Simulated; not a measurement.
Computed with DFT PBEsol, scalar-relativistic, plane waves, PAW. Settings: cutoff 420 eV, Γ-centred meshes no coarser than 0.19 Å⁻¹ for metals and 0.3 Å⁻¹ for insulators (2π included), Gaussian smearing.

Temperature and zero-point effects are left out. Only the structures computed here compete, so a lower one can exist. For metals, differences of a few meV/atom aren't resolved. Spin–orbit coupling is left out. No run is spin-polarised.

16 distinct structures were compared, and only named types are asked about.

(1) Which is lower for Ta, the beta-tungsten (A15) or the samarium (9R) structure, and by how much?

(2) Which is lower for Ta, the indium (bct) or the samarium (9R) structure, and by how much?

(3) Which is lower for Ta, the indium (bct) or the omega structure, and by how much?

Results:

(1) The beta-tungsten (A15) structure, by 243 meV/atom. It takes 18.1 Å³/atom against 18.1.

(2) The indium (bct) structure, by 111 meV/atom. It takes 18.0 Å³/atom against 18.1.

(3) The indium (bct) structure, by 59 meV/atom. It takes 18.0 Å³/atom against 18.0.

Cost: 25 of the runs behind this (PBEsol cell relaxation) needed 3.3 s to 5.5 min of wall time each (median 30 s), on 1 to 2 threads of Intel Xeon 6975P-C (Granite Rapids) or Intel Xeon Platinum 8259CL (Skylake/Cascade Lake), where recorded. Some hosts were shared with other jobs. The program was a development build.
